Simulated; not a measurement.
**Random displacements in InP**

Level of theory: DFT r2SCAN, scalar-relativistic, plane waves, PAW. The runs took a 500 eV cutoff, a Γ-centred 6×6×6 mesh and Gaussian smearing (0.05 eV). No spin polarisation. Energies are free energies at this smearing, counted from the undisturbed cell; pressure is positive in compression.

Reference structure (as given, not relaxed at this level):

```xyz
8
Lattice="5.8610 0.0000 0.0000 0.0000 -5.8610 0.0000 0.0000 0.0000 -5.8610" Properties=species:S:1:pos:R:3 pbc="T T T"
In    0.0000   -2.9305   -2.9305
In    2.9305    0.0000   -2.9305
In    2.9305   -2.9305    0.0000
In    0.0000    0.0000    0.0000
P     4.3957   -4.3957   -4.3957
P     1.4652   -1.4652   -4.3957
P     1.4652   -4.3957   -1.4652
P     4.3957   -1.4652   -1.4652
```

The atoms are displaced (Å, in the unstrained cell):

```tsv
atom	ux	uy	uz
In1	0.031	0.073	0.006
In2	-0.028	-0.027	0.018
In3	0.008	0.003	0.040
In4	-0.012	0.031	-0.074
P5	0.071	-0.138	0.047
P6	-0.029	-0.014	-0.027
P7	0.013	0.029	-0.102
P8	-0.054	0.041	0.091
```

The cell is not strained.

(1) What are the energy change, the stress and the forces?

Results:

(1) ΔE = 30.9 meV/atom; stress (xx, yy, zz, yz, xz, xy; compression positive) (1.99, 1.89, 1.94, 0.03, -0.99, 0.12) GPa; gap on the mesh 1.06 eV.
```tsv
atom	Fx (eV/Å)	Fy	Fz
In1	-0.91	-0.25	0.01
In2	0.11	-0.23	-0.34
In3	0.13	-0.90	0.25
In4	0.69	0.10	0.11
P5	-0.46	1.30	0.01
P6	0.17	0.45	-0.17
P7	0.03	0.11	0.97
P8	0.25	-0.58	-0.84
```

Cost: 1 run of about 1.5 core-minutes, on Intel Xeon 6975P-C (Granite Rapids) (shared hosts).